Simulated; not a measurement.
# BPO4: the band gap up the ladder of functionals

The task here is to estimate one member of a computed series from the others.

Program: an electronic-structure code. PAW datasets, plane waves. Calculated at 0 K for a non-magnetic cell.

**Starting point**

The cell was relaxed beforehand with r2SCAN.

The symmetry is I-4 (No. 82, tetragonal); conventional cell a = 4.352 Å, c = 6.658 Å, 10.51 Å³ an atom. B has 4 O at 1.46 Å; P has 4 O at 1.53 Å; O has 1 B at 1.46 Å and 1 P at 1.53 Å.

The structure in full:

```cif
data_structure
_symmetry_space_group_name_H-M 'P 1'
_symmetry_Int_Tables_number 1
_cell_length_a 4.5333
_cell_length_b 4.5333
_cell_length_c 4.5333
_cell_angle_alpha 122.632
_cell_angle_beta 122.632
_cell_angle_gamma 85.498
_cell_volume 63.04
loop_
_atom_site_label
_atom_site_type_symbol
_atom_site_fract_x
_atom_site_fract_y
_atom_site_fract_z
_atom_site_occupancy
B1 B 0.75000 0.25000 0.50000 1
P1 P 0.00000 0.00000 0.00000 1
O1 O 0.38552 0.26563 0.39742 1
O2 O 0.73437 0.13179 0.11989 1
O3 O 0.86821 0.98810 0.60258 1
O4 O 0.01190 0.61448 0.88011 1
```

Set-up of the first run:

Contents of input.yaml:

```yaml
crystal:
  lattice:
    - [-2.175867102, 2.175867102, 3.3289478421]
    - [2.175867102, -2.175867102, 3.3289478421]
    - [2.175867102, 2.175867102, -3.3289478421]
  atoms:
    - { symbol: B, position: [0.75, 0.25, 0.5] }
    - { symbol: P, position: [0.0, 0.0, 0.0] }
    - { symbol: O, position: [0.3855196854, 0.2656326739, 0.3974186159] }
    - { symbol: O, position: [0.7343673261, 0.131785942, 0.1198870115] }
    - { symbol: O, position: [0.868214058, 0.9881010695, 0.6025813841] }
    - { symbol: O, position: [0.0118989305, 0.6144803146, 0.8801129885] }
kpoints:
  mp_grid: { grid: [8, 8, 8] }
  band_path:
    path:
      - [[0.0, 0.0, 0.0], [-8.155726133837e-18, 8.155726133837e-18, 0.5], [0.25, 0.25, 0.25], [1.535226257273e-17, 0.5, -1.535226257273e-17], [0.0, 0.0, 0.0], [0.5, 0.5, -0.5], [0.3568047970536, 0.6431952029464, -0.3568047970536]]
      - [[-0.3568047970536, 0.3568047970536, 0.3568047970536], [0.0, 0.0, 0.0]]
      - [[-8.155726133837e-18, 8.155726133837e-18, 0.5], [-0.2136095941072, 0.2136095941072, 0.5]]
      - [[0.5, 0.5, -0.2136095941072], [0.5, 0.5, -0.5]]
    npoints: 10
hamiltonian:
  xc: pbe
scf:
  occupations: { method: fermi_dirac, width: 0.02 }
  n_extra_bands: 5
output:
  forces: true
  stress: true
  eigenvalues: true
  write_density: true
  write_potential: true
  elf: true
  volumetric_format: npy
```

On the command line:

```bash
$ dft run input.yaml --threads 2 --pin off --max-ram 29491MiB --backend cpu --events-out ev --progress --plain --runs-dir out
```

Steps of the session up to this table: Band structure with PBE; r2SCAN; HSE06 at the same geometry; PBE0; LDA; DDH-PBE0 at the same geometry; r2SCANh.

One of the session's tables, all rows but one given; the rest of the session is left out.

| level | gap (eV) |
| --- | --- |
| PBE | 7.56 |
| r2SCAN | 8.26 |
| HSE06 | ? |
| PBE0 | 10.29 |
| LDA | 7.33 |
| DDH-PBE0 | 11.74 |
| r2SCANh | 9.23 |

Q: Estimate the row for HSE06 from the others.

**Answer.** gap (eV): 9.52. In the column «gap (eV)» it lies between r2SCANh (9.23) and PBE0 (10.29).

Meshes: PBE 8×8×8, r2SCAN 8×8×8, HSE06 6×6×6, PBE0 6×6×6, LDA 8×8×8, DDH-PBE0 6×6×6, r2SCANh 6×6×6

LDA gives the least gap, 7.33 eV, and DDH-PBE0 the largest, 11.74 eV. PBE reaches 79 % of the HSE06 value, and r2SCAN 87 %. PBE0 lies 0.77 eV above HSE06, which differs from it by screening the long-range exchange.

To keep in mind: Warnings in the runs' records: stress scf threshold loose, stress exchange threshold loose.

Cost: 7 timed runs behind this (inputs of 6 atoms) needed 7.1 s to 2.6 min of wall time each (median 43 s), on 2 threads of AMD EPYC 7R13 (Zen 3), plus one NVIDIA H100 GPU for 4 of the runs. Among them: LDA single point, 7.1 s on 2 threads; PBE band structure, 9.7 s on 2 threads; r2SCAN single point, 15 s on 2 threads; HSE06 single point, 43 s on one NVIDIA H100 GPU, with 2 threads; PBE0 single point, 50 s on one NVIDIA H100 GPU, with 2 threads; r2SCANh single point, 93 s on one NVIDIA H100 GPU, with 2 threads. This isn't a like-for-like benchmark. The hosts were shared, and the program was a development build.
